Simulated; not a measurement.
Cells of relaxed bulk ScAl (Pm-3m, 19.29 Å³/atom, gap on the mesh 0.00 eV) whose upper half is shifted onto another sublattice; atoms and the cell's height are relaxed. Energies are the mean of the cell's two boundaries over the bulk on a matched mesh.

Theory: DFT PBE, scalar-relativistic, plane waves, PAW.

Plane waves to 420 eV, a k mesh through Γ of 10×10×3 on the computed 8-atom cell and Gaussian smearing (0.10 eV); no spin polarisation.

Start ((001), species swapped):

```
CELL_PARAMETERS angstrom
3.37910 0.00000 0.00000
0.00000 3.37910 0.00000
0.00000 0.00000 13.51640
ATOMIC_POSITIONS crystal
Sc 0.50000 0.50000 0.12500
Al 0.00000 0.00000 0.00000
Sc 0.50000 0.50000 0.37500
Al 0.00000 0.00000 0.25000
Al 0.50000 0.50000 0.62500
Sc 0.00000 0.00000 0.50000
Al 0.50000 0.50000 0.87500
Sc 0.00000 0.00000 0.75000
```

Task: Relax it.

Result: The free energy falls by 49 meV/atom.

| Item | Value |
| --- | --- |
| boundary energy (mJ/m²) | 901 |
| boundary energy on a denser mesh (mJ/m²) | 897 |
| excess width (Å) | 0.40 |
| gap on the mesh (eV) | 0 |
| denser mesh | 16×16×6 |

Relaxed structure:
```xyz
8
Lattice="3.3791 0.0000 0.0000 0.0000 3.3791 0.0000 0.0000 0.0000 14.3133" Properties=species:S:1:pos:R:3 pbc="T T T"
Sc    1.6895    1.6895    1.6470
Al    0.0000    0.0000   -0.1983
Sc    1.6895    1.6895    5.1979
Al    0.0000    0.0000    3.4473
Al    1.6895    1.6895    9.0768
Sc    0.0000    0.0000    7.3262
Al    1.6895    1.6895   12.7224
Sc    0.0000    0.0000   10.8771
```

Small energy differences in metals hang on the k mesh (about 10 mJ/m² or 1 to 2 meV/atom on the mesh of the relaxation).

It took 26 s on 2 threads of Intel(R) Xeon(R) Platinum 8559C (Emerald Rapids) (shared host), peak memory 0.61 GiB.